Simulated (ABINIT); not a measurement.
Crystal: CdAs2.

```
CELL_PARAMETERS angstrom
-4.01906 4.01906 2.36282
4.01906 -4.01906 2.36282
4.01906 4.01906 -2.36282
ATOMIC_POSITIONS crystal
Cd 0.00000 0.00000 0.00000
Cd 0.75000 0.25000 0.50000
As 0.43671 0.62500 0.31171
As 0.87500 0.68671 0.31171
As 0.31329 0.12500 0.68829
As 0.37500 0.56329 0.68829
```

The cell is a database's computed one.

Base run:

```yaml
Program: ABINIT 10.8.3 (patched build)
Functional: PBEsol
Potentials_or_basis: JTH PAW PBE v2.0
Cutoff: 599 eV
k_mesh: 7 × 7 × 7
Occupations: fermi-dirac, width 0.05 eV
Spin: no spin polarisation
```

Its results: band gap on the k mesh 0.23 eV, indirect (least direct gap 1.04 eV); pressure -1.2 GPa.

Problem. The run is repeated on the same cell with these changes: functional from PBEsol to LDA; potentials or basis from JTH PAW PBE v2.0 to JTH PAW LDA v2.0. What comes out?

Solution. Band gap on the k mesh 0.16 eV, indirect (least direct gap 0.95 eV); pressure -3.1 GPa.

Caveats: the PAW data sets were made with another functional, which shifts forces and pressure a little (some runs); an odd mesh through Γ misses points on the zone boundary, where band edges often lie (some runs).

Wall time of the runs with 6 atoms in the input: PBEsol single point, 3.7 min on 4 MPI ranks of Arm Neoverse V2; LDA band structure, 14 min on 4 MPI ranks of Arm Neoverse V1. Launch command: `mpirun --bind-to none -np 4 abinit run.abi > log 2>&1`. Each time covers all that its run computed. The hosts were shared, so the times are rough.
